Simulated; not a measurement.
Runs of the program on YbAl3. Symmetry: Pm-3m, No. 221, cubic system. The conventional cell has a = 4.292 Å, b = 4.292 Å, c = 4.292 Å, α = 90.00°, β = 90.00°, γ = 90.00°. Around Yb (site symmetry m-3m) lie 12 Al at 3.03 Å. Al (site symmetry 4/mmm) is surrounded by 4 Yb at 3.03 Å and 8 Al at 3.03 Å. The cell comes from a database or a generator and needn't be the stable form of this composition.

```tsv
task	level	spin	cell	k mesh	smearing	atoms under strain	points for each segment of the path	gap on the mesh (eV)	pressure (GPa)	moment (μB)
single point	PBE	collinear, ferromagnetic start	as given	6 × 6 × 6	gaussian 0.028 eV	-	-	none	-2.8	0.00
phonons	LDA	collinear, ferromagnetic start	as given	5 × 5 × 5	fermi-dirac 0.05 eV	-	-	none	-	0.00
elastic constants	LDA	collinear, ferromagnetic start	as given	5 × 5 × 5	fermi-dirac 0.05 eV	relaxed	-	none	(a)	0.00
band structure	LDA	non-collinear, ferromagnetic start, SOC	as given	5 × 5 × 5	fermi-dirac 0.05 eV	-	14	none	-7.3	0.00
relaxation of cell and atoms	PBEsol	collinear, ferromagnetic start	relaxed	6 × 6 × 6	fermi-dirac 0.05 eV	-	-	none	0.0	0.00
```

Alike in all rows: potentials or basis built-in PAW; cutoff (eV) 420.

Problem. Fill in the values left out.

Solution. (a) -6.9.

Caveats: without U or exact exchange the f levels are misplaced, which can close gaps and shift moments and volumes; spin-orbit coupling is left out, which moves the levels of the heavy elements (some runs); the PAW data sets come from PBE, with cores solved anew for the run's functional, which leaves a small shift of forces and pressure (some runs); the starting moments weren't kept (some runs); the cell is more than 3 GPa from zero pressure, which shifts response properties (some runs); elastic constants of metals need much finer meshes, so these are rough (some runs); the thresholds are loose for stress (some runs).

A k mesh can miss the band edges, and rows without SOC leave out spin-orbit coupling on Yb.

A gap of «none» marks a metal or a gap under the smearing width.

Wall time of the runs: PBE single point (4 atoms), 1.8 s; PBEsol cell relaxation (4 atoms), 4.2 s; LDA elastic-constant run (4 atoms), 4.5 s; LDA phonon run, 9.4 s; LDA band structure with spin-orbit coupling (4 atoms), 66 s. They ran on 2 threads of various AMD EPYC, Arm Neoverse and Intel Xeon processors. Launch command: `dft run input.yaml --threads 2 --pin off --max-ram 5632MiB --backend cpu --events-out ev --progress --plain --runs-dir out`. Each time covers all that its run computed. The hosts were shared, and the program was a development build.
